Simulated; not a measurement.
## Point defect: B interstitial in AlP

Computed with DFT PBE, scalar-relativistic, plane waves, PAW. Run with 420 eV cutoff, 2×2×2 k-mesh, Gaussian smearing of 0.01 eV, collinear spin in charge 0, +2 alone.

Host crystal, relaxed:

```yaml
crystal:
  lattice:
    - [3.88762, 0.00000, 0.00000]
    - [-1.94381, 3.36678, 0.00000]
    - [0.00000, 0.00000, 6.38084]
  atoms:
    - { symbol: Al, position: [0.33333, 0.66667, 0.00005] }
    - { symbol: Al, position: [0.66667, 0.33333, 0.50005] }
    - { symbol: P, position: [0.33333, 0.66667, 0.37495] }
    - { symbol: P, position: [0.66667, 0.33333, 0.87495] }
```

Supercell of 16 atoms, rows in host cell vectors: 0 0 -1; 0 -2 0; -2 0 0. Atoms relax at the host's cell, keeping the symmetry that the supercell leaves at the site. The cell is small, so energies carry finite-size errors of tenths of an eV. The host's Kohn–Sham gap is 1.96 eV. Atoms are taken from and returned to the elements' standard states. Charged cells are corrected for image charges with the computed static dielectric tensor (mean 10.5) and aligned with the host's potential at far atoms (alignment terms reach 0.25 eV; the program doubts the alignment in some charges, where it is up to 0.25 eV). No band-filling term is added, and the Fermi level counts from the host's valence band top.

Defect: B interstitial at (0.000, 0.000, 0.179) of the host cell.

**Question.** What is the formation energy of the neutral defect?

**Answer.** 4.19 eV.

**Question.** Does the neutral defect carry a moment, and how do its surroundings relax?

**Answer.** It changes the cell's moment by 0.25 μB (a fraction, from partly filled bands). The nearest neighbours before are 3 Al at 2.52 Å, 3 P at 2.57 Å, 3 P at 2.96 Å; after relaxation the atoms near the site are 3 P at 2.22 Å, 3 Al at 2.62 Å; the largest move is 0.78 Å.

**Question.** Charges +2, +1, 0 were computed. Which is stable where in the gap?

**Answer.** Among the charges computed the stable one is +2 at the valence band top, changing to +1 at 0.26 eV, changing to 0 at 1.16 eV. In charge +2, 0 the cell has partly filled bands: a level of the defect may be part filled, the carrier may sit in the host's bands, or levels may cross between the k points, so transitions that involve it are doubtful. Other sites of the defect weren't tried. Levels between neighbouring charges: (+2/+1) 0.26 eV, (+1/0) 1.16 eV.

Timing: 7 of the runs behind this needed 0.82 to 28 s of wall time each (median 5.6 s), on 1 to 8 threads of Arm Neoverse N1 or Intel Xeon at 2.7 GHz (where recorded). Among them: PBE single point (16 atoms), 3 s on 4 threads; PBE relaxation (3 runs, 17 atoms), 8.4 to 28 s each on 4 threads. Launch command of the longest: `dft run input.yaml --threads 4 --pin off --max-ram 10240MiB --backend cpu --events-out ev --progress --plain --runs-dir out`. The times give a sense of scale, and aren't a controlled comparison. Some machines were shared, and the program was a development build.
